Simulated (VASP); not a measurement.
# ZrH2 (Fm-3m) in VASP: reference runs

How does ZrH2 come out in PBE? The cell is run as given and disturbed.

Program: VASP 6.6.1. These are calculated values, not measurements. Logs are shortened: lines on timing, memory, paths and dates and some standing lists are left out, and cuts for length are marked.

### Step 1. Starting point

The structure is cubic, space group Fm-3m (No. 225). The conventional cell has a = 4.818 Å, b = 4.818 Å, c = 4.818 Å, α = 90.00°, β = 90.00°, γ = 90.00°. Zr (site symmetry m-3m) is surrounded by 8 H at 2.09 Å. H (site symmetry -43m) has 4 Zr at 2.09 Å as nearest neighbours.

The cell is a database's computed one.

### Step 2. Single point, PBE

Input file INCAR:

```
ALGO     = Normal         # electronic algorithm
EDIFF    = 1E-7           # SCF threshold, eV
ENCUT    = 520            # plane-wave cutoff, eV
GGA      = PE             # functional
ISIF     = 2              # what is computed and relaxed
ISMEAR   = -1             # smearing method
LASPH    = True           # aspherical terms in the spheres
LCHARG   = False          # write CHGCAR
LREAL    = False          # projectors in reciprocal space
LWAVE    = False          # write WAVECAR
NBANDS   = 14             # bands
NELM     = 80             # most SCF steps
PREC     = Accurate       # precision mode
SIGMA    = 0.05           # smearing width, eV
```

Input file KPOINTS:

```
k-points
0
Gamma
  10 10 10
```

Input file POSCAR:

```
ZrH2
1.0
    0.0000000000      2.4092250000      2.4092250000
    2.4092250000      0.0000000000      2.4092250000
    2.4092250000      2.4092250000      0.0000000000
Zr H
1 2
Direct
    0.0000000000      0.0000000000      0.0000000000
    0.2500000000      0.2500000000      0.2500000000
    0.7500000000      0.7500000000      0.7500000000
```

Potentials or basis: VASP PAW PBE potentials, release 64 (Zr_sv, H).

Started as:

```sh
> cat potpaw_PBE.64/Zr_sv/POTCAR potpaw_PBE.64/H/POTCAR > POTCAR
> mpirun -np 1 vasp_std > vasp.out
```

OUTCAR:

```text
EDIFF = 1E-7
   ENCUT = 520
   GGA = PE
   ISIF = 2
   ISMEAR = -1
   LASPH = True
   LREAL = False
   NELM = 80
   PREC = Accurate

 ion  position               nearest neighbor table
   1  0.000  0.000  0.000-   3 2.09   3 2.09   3 2.09   2 2.09   3 2.09   2 2.09   2 2.09   2 2.09

   2  0.250  0.250  0.250-   1 2.09   1 2.09   1 2.09   1 2.09
   3  0.750  0.750  0.750-   1 2.09   1 2.09   1 2.09   1 2.09

  LATTYP: Found a face centered cubic cell.
 ALAT       =     4.8184500000

  Lattice vectors:

 A1 = (   0.0000000000,   2.4092250000,   2.4092250000)
 A2 = (   2.4092250000,   0.0000000000,   2.4092250000)
 A3 = (   2.4092250000,   2.4092250000,   0.0000000000)

Analysis of symmetry for initial positions (statically):
=====================================================================
 Subroutine PRICEL returns:
 Original cell was already a primitive cell.

 Routine SETGRP: Setting up the symmetry group for a
 face centered cubic supercell.

 Subroutine GETGRP returns: Found 48 space group operations
 (whereof 48 operations were pure point group operations)
 out of a pool of 48 trial point group operations.

The static configuration has the point symmetry O_h .

Analysis of symmetry for dynamics (positions and initial velocities):
=====================================================================
 Subroutine PRICEL returns:
 Original cell was already a primitive cell.

 Routine SETGRP: Setting up the symmetry group for a
 face centered cubic supercell.

 Subroutine GETGRP returns: Found 48 space group operations
 (whereof 48 operations were pure point group operations)
 out of a pool of 48 trial point group operations.

The dynamic configuration has the point symmetry O_h .

 Subroutine INISYM returns: Found 48 space group operations
 (whereof 48 operations are pure point group operations),
 and found     1 'primitive' translations

----------------------------------------------------------------------------------------

                                     Primitive cell

  volume of cell :      27.9680

  direct lattice vectors                    reciprocal lattice vectors
     0.000000000  2.409225000  2.409225000    -0.207535618  0.207535618  0.207535618
     2.409225000  0.000000000  2.409225000     0.207535618 -0.207535618  0.207535618
     2.409225000  2.409225000  0.000000000     0.207535618  0.207535618 -0.207535618

  length of vectors
     3.407158670  3.407158670  3.407158670     0.359462235  0.359462235  0.359462235

  position of ions in fractional coordinates (direct lattice)
     0.000000000  0.000000000  0.000000000
     0.250000000  0.250000000  0.250000000
     0.750000000  0.750000000  0.750000000

  ion indices of the primitive-cell ions
   primitive index   ion index
                 1           1
                 2           2
                 3           3

----------------------------------------------------------------------------------------

 KPOINTS: k-points

Automatic generation of k-mesh.
 Grid dimensions read from file:
 generate k-points for:   10   10   10

 Generating k-lattice:

  Cartesian coordinates                     Fractional coordinates (reciprocal lattice)
    -0.020753562  0.020753562  0.020753562     0.100000000  0.000000000  0.000000000
     0.020753562 -0.020753562  0.020753562     0.000000000  0.100000000  0.000000000
     0.020753562  0.020753562 -0.020753562     0.000000000  0.000000000  0.100000000

  Length of vectors
     0.035946224  0.035946224  0.035946224

  Shift w.r.t. Gamma in fractional coordinates (k-lattice)
     0.000000000  0.000000000  0.000000000

 Subroutine IBZKPT returns following result:
 ===========================================

 Found     47 irreducible k-points:

 Following reciprocal coordinates:
            Coordinates               Weight
  0.000000  0.000000  0.000000      1.000000
  0.100000  0.000000  0.000000      8.000000
  0.200000  0.000000  0.000000      8.000000
  0.300000  0.000000  0.000000      8.000000
  0.400000  0.000000  0.000000      8.000000
  0.500000  0.000000  0.000000      4.000000
[... 39 lines left out ...]
 -0.300000  0.400000  0.200000     24.000000
 -0.300000  0.500000  0.200000     12.000000
   k-points           NKPTS =     47   k-points in BZ     NKDIM =     47   number of bands    NBANDS=     14
   number of dos      NEDOS =    301   number of ions     NIONS =      3
   total plane-waves  NPLWV =  21952
   dimension x,y,z NGX =    28 NGY =   28 NGZ =   28
   dimension x,y,z NGXF=    56 NGYF=   56 NGZF=   56
   ions per type =               1   2
   NGX,Y,Z   is equivalent  to a cutoff of  13.66, 13.66, 13.66 a.u.
   NGXF,Y,Z  is equivalent  to a cutoff of  27.32, 27.32, 27.32 a.u.
 SYSTEM =  unknown system
   PREC   = accura    normal or accurate (medium, high low for compatibility)
   ISTART =      0    job   : 0-new  1-cont  2-samecut
   ICHARG =      2    charge: 1-file 2-atom 10-const
   ISPIN  =      1    spin polarized calculation?
   LNONCOLLINEAR =      F non collinear calculations
   LSORBIT =      F    spin-orbit coupling
   LASPH  =      T    aspherical Exc in radial PAW
   ENCUT  =  520.0 eV  38.22 Ry    6.18 a.u.   6.34  6.34  6.34*2*pi/ulx,y,z
   NELM   =     80;   NELMIN=  2; NELMDL= -5     # of ELM steps
   EDIFF  = 0.1E-06   stopping-criterion for ELM
   LREAL  =      F    real-space projection
   EDIFFG = 0.1E-05   stopping-criterion for IOM
   NSW    =      0    number of steps for IOM
   IBRION =     -1    ionic relax: 0-MD 1-quasi-New 2-CG
   NFREE  =      0    steps in history (QN), initial steepest desc. (CG)
   ISIF   =      2    stress and relaxation
   ISYM   =      2    0-nonsym 1-usesym 2-fastsym
   POTIM  = 0.5000    time-step for ionic-motion
   TEBEG  =    0.0;   TEEND  =   0.0 temperature during run
   PSTRESS=    0.0 pullay stress
   NELECT =      14.0000    total number of electrons
   NUPDOWN=      -1.0000    fix difference up-down
   EMIN   =  10.00;   EMAX   =-10.00  energy-range for DOS
   EFERMI =   0.00;   METHOD = LEGACY
   ISMEAR =    -1;   SIGMA  =   0.05  broadening in eV -4-tet -1-fermi 0-gaus
   EFERMI_NEDOS =   21; number of points for ismear=-14 and -15
   IALGO  =     38    algorithm
   IMIX   =      4    mixing-type and parameters
     AMIX     =   0.40;   BMIX     =  1.00
     AMIX_MAG =   1.60;   BMIX_MAG =  1.00
  volume/ion in A,a.u.               =       9.32        62.91
  Fermi-wavevector in a.u.,A,eV,Ry     =   1.299861  2.456381 22.988919  1.689638
  Thomas-Fermi vector in A             =   2.431097
   LORBIT       =      0    0 simple, 1 ext, 2 COOP (PROOUT), +10 PAW based schemes
   GGA     = PE    functional components
   LHFCALC =     F    Hartree Fock is set to
   AEXX    =    0.0000 exact exchange contribution
   IVDW    =     0    specifies the selected vdW correction
   LEPSILON=     F    determine dielectric tensor
   LRPA    =     F    only Hartree local field effects (RPA)
 non-spin polarized calculation
  energy-cutoff  :      520.00
  volume of cell :       27.97
 maximum number of plane-waves:       764
 NGX is ok and might be reduce to    28
   NGX = 13   NGY = 13   NGZ = 13

 number of electron      14.0000001 magnetization

 Free energy of the ion-electron system (eV)
  ---------------------------------------------------
  ext. energy  EPLUGINS =         0.00000000
  ---------------------------------------------------
  free energy    TOTEN  =       -16.98877515 eV

  energy without entropy =      -16.97497013  energy(sigma->0) =      -16.98187264

 E-fermi :   8.4126     XC(G=0): -11.1247

 val. band max:        8.3707224792   @ k =  -0.1000   0.1000   0.0000
 cond. band min:       8.4192047468   @ k =  -0.1000   0.1000   0.0000
 fundamental gap:      0.0484822677
 Fermi energy:         8.4126292239

 k-point     1 :       0.0000    0.0000    0.0000
  band No.  band energies     occupation
      1     -40.9095      2.00000
      2     -18.6669      2.00000
      3     -18.6669      2.00000
      4     -18.6669      2.00000
      5      -1.2252      2.00000
      6       6.9631      2.00000
      7       8.0898      1.99687
      8       8.0898      1.99687
      9       8.0898      1.99687
     10      10.6288      0.00000
     11      10.6288      0.00000
     12      19.1261      0.00000
     13      20.6509      0.00000
     14      20.6509      0.00000

 k-point     2 :       0.1000    0.0000    0.0000
  band No.  band energies     occupation
      1     -40.9024      2.00000
      2     -18.7318      2.00000
      3     -18.6745      2.00000
      4     -18.6745      2.00000
      5      -0.9822      2.00000
      6       5.7182      2.00000
      7       8.2149      1.96241
      8       8.2149      1.96241
      9       9.6325      0.00000
     10      10.5137      0.00000
     11      10.5137      0.00000
     12      17.7542      0.00000
     13      21.1663      0.00000
     14      21.1663      0.00000

 k-point     3 :       0.2000    0.0000    0.0000
  band No.  band energies     occupation
      1     -40.8838      2.00000
      2     -18.8979      2.00000
      3     -18.6946      2.00000
      4     -18.6946      2.00000
      5      -0.3372      2.00000
      6       4.4576      2.00000
      7       8.4469      0.67010
      8       8.4469      0.67010
      9      10.4169      0.00000
     10      10.4169      0.00000
     11      11.6517      0.00000
     12      16.4201      0.00000
     13      21.3434      0.00000
     14      22.5432      0.00000

 k-point     4 :       0.3000    0.0000    0.0000
  band No.  band energies     occupation
      1     -40.8607      2.00000
      2     -19.0964      2.00000
      3     -18.7192      2.00000
      4     -18.7192      2.00000
      5       0.4279      2.00000
      6       3.7422      2.00000
      7       8.4503      0.63979
      8       8.4503      0.63979
      9      10.8143      0.00000
     10      10.8143      0.00000
     11      12.9336      0.00000
     12      16.0968      0.00000
     13      19.0073      0.00000
     14      22.5429      0.00000

 k-point     5 :       0.4000    0.0000    0.0000
  band No.  band energies     occupation
      1     -40.8419      2.00000
      2     -19.2518      2.00000
      3     -18.7391      2.00000
      4     -18.7391      2.00000
      5       0.8760      2.00000
      6       3.7015      2.00000
      7       8.2848      1.85590
      8       8.2848      1.85590
      9      11.5655      0.00000
     10      11.5655      0.00000
     11      13.0459      0.00000
[... 548 lines left out ...]
 k-point    38 :      -0.4000    0.3000    0.1000
  band No.  band energies     occupation
      1     -40.8186      2.00000
      2     -19.1918      2.00000
      3     -18.9692      2.00000
      4     -18.8180      2.00000
      5       2.0566      2.00000
      6       3.0565      2.00000
      7       6.5872      2.00000
      8       9.4866      0.00000
      9      11.4864      0.00000
     10      12.7898      0.00000
     11      14.0076      0.00000
     12      16.3590      0.00000
     13      16.9514      0.00000
     14      19.1603      0.00000

 k-point    39 :      -0.3000    0.3000    0.1000
  band No.  band energies     occupation
      1     -40.8210      2.00000
      2     -19.1661      2.00000
      3     -18.9899      2.00000
      4     -18.7996      2.00000
      5       2.0478      2.00000
      6       2.9834      2.00000
      7       6.7707      2.00000
      8       9.4432      0.00000
      9      10.9925      0.00000
     10      12.8189      0.00000
     11      14.5070      0.00000
     12      15.8601      0.00000
     13      17.0737      0.00000
     14      19.9899      0.00000

 k-point    40 :      -0.2000    0.3000    0.1000
  band No.  band energies     occupation
      1     -40.8326      2.00000
      2     -19.1373      2.00000
      3     -18.9295      2.00000
      4     -18.7683      2.00000
      5       1.7255      2.00000
      6       2.8889      2.00000
      7       7.1789      2.00000
      8       9.5387      0.00000
      9      10.1370      0.00000
     10      12.6189      0.00000
     11      15.3588      0.00000
     12      15.6498      0.00000
     13      17.0992      0.00000
     14      19.4507      0.00000

 [... further k-points ...]
[... 5 lines left out ...]
  --------------------------------------------------------------------------------------
  -------------------------------------------------------------------------------------
  Total       -0.1506577     -0.1506577     -0.1506577      0.0000000     -0.0000000      0.0000000
  in kB       -8.6305758     -8.6305758     -8.6305758      0.0000000     -0.0000000      0.0000000
  external PRESSURE =      -8.6305758 kB  Pullay stress =       0.0000000 kB

 VOLUME and BASIS-vectors are now :
 -----------------------------------------------------------------------------
  energy-cutoff  :      520.00
  volume of cell :       27.97
      direct lattice vectors                 reciprocal lattice vectors
     0.000000000  2.409225000  2.409225000    -0.207535618  0.207535618  0.207535618
     2.409225000  0.000000000  2.409225000     0.207535618 -0.207535618  0.207535618
     2.409225000  2.409225000  0.000000000     0.207535618  0.207535618 -0.207535618

 POSITION                                       TOTAL-FORCE (eV/Angst)
 -----------------------------------------------------------------------------------
      0.00000      0.00000      0.00000         0.000000     -0.000000      0.000000
      1.20461      1.20461      1.20461        -0.000000     -0.000000     -0.000000
      3.61384      3.61384      3.61384         0.000000      0.000000      0.000000
 -----------------------------------------------------------------------------------
    total drift:                               -0.000000     -0.000000      0.000000

  FREE ENERGIE OF THE ION-ELECTRON SYSTEM (eV)
  ---------------------------------------------------
  free  energy   TOTEN  =       -16.9887751509 eV

  energy  without entropy=      -16.9749701311  energy(sigma->0) =      -16.98187264
```

It took 14 s on 1 thread of Intel Xeon Platinum 8488C (Sapphire Rapids), shared host; peak memory 0.16 GiB.

What came out:

- Free energy: -16.9888 eV
- Pressure: -0.9 GPa
- Band gap on the k mesh: none (metal or under the smearing width)

### Step 3. Single point, PBE (atoms moved at random, drawn with an rms of 0.05 Å)

Input file INCAR:

```
SYSTEM = ZrH2
PREC     = Accurate       ! precision mode
ENCUT    = 520            ! plane-wave cutoff, eV
EDIFF    = 1E-7           ! SCF threshold, eV
ISMEAR   = -1             ! smearing method
SIGMA    = 0.05           ! smearing width, eV
LREAL    = .FALSE.        ! projectors in reciprocal space
LASPH    = .TRUE.         ! aspherical terms in the spheres
NELM     = 80             ! most SCF steps
ALGO     = Normal         ! electronic algorithm
ISIF     = 2              ! what is computed and relaxed
LWAVE    = .FALSE.        ! write WAVECAR
LCHARG   = .FALSE.        ! write CHGCAR
GGA      = PE             ! functional
NBANDS   = 14             ! bands
```

Input file KPOINTS:

```
Automatic mesh
0
G
  10 10 10
  0 0 0
```

Input file POSCAR:

```
ZrH2
1.0
    0.0000000000      2.4092250000      2.4092250000
    2.4092250000      0.0000000000      2.4092250000
    2.4092250000      2.4092250000      0.0000000000
Zr H
1 2
Direct
    0.0090770000     -0.0109420000     -0.0061940000
    0.2495050000      0.2550630000      0.2503180000
    0.7577470000      0.7495650000      0.7326900000
```

Potentials or basis: VASP PAW PBE potentials, release 64 (Zr_sv, H).

Started as:

```sh
> cat potpaw_PBE.64/Zr_sv/POTCAR potpaw_PBE.64/H/POTCAR > POTCAR
> mpirun -np 1 vasp_std > vasp.out
```

Wall time 2.5 min (1 thread of Intel Xeon Platinum 8488C (Sapphire Rapids), shared host); peak memory 0.31 GiB.

Results (log left out):

```yaml
Free_energy: -16.9784 eV
Pressure: -0.7 GPa
Largest_force: 0.295 eV/Å
Band_gap_on_the_k_mesh: none (metal or under the smearing width)
```

Forces in eV/Å, atoms in the order of the input:
```
Zr   0.197 -0.158  0.153
H   -0.250  0.025 -0.061
H    0.053  0.133 -0.092
```

Stress tensor (GPa, compression positive):
```
-0.74  0.10 -0.39
 0.10 -0.75 -1.24
-0.39 -1.24 -0.75
```

Levels at points of the mesh, in eV from the Fermi level:
```csv
k point,band 5,band 6,band 7,band 8,band 9,band 10
"(0.00, 0.00, 0.00)",-9.64,-1.51,-0.34,-0.31,-0.25,2.22
"(0.50, 0.00, 0.00)",-7.48,-4.51,-0.23,-0.20,3.55,3.57
"(0.00, 0.50, 0.00)",-7.43,-4.57,-0.22,-0.19,3.55,3.57
"(0.00, 0.00, 0.50)",-7.37,-4.64,-0.20,-0.18,3.55,3.57
"(0.50, 0.50, 0.50)",-7.51,-4.48,-0.23,-0.21,3.55,3.56
"(0.50, 0.50, 0.00)",-6.57,-4.66,-3.34,3.72,3.80,3.80
"(0.00, 0.50, 0.50)",-6.58,-4.66,-3.33,3.72,3.78,3.82
"(0.50, 0.00, 0.50)",-6.57,-4.66,-3.34,3.72,3.79,3.81
```
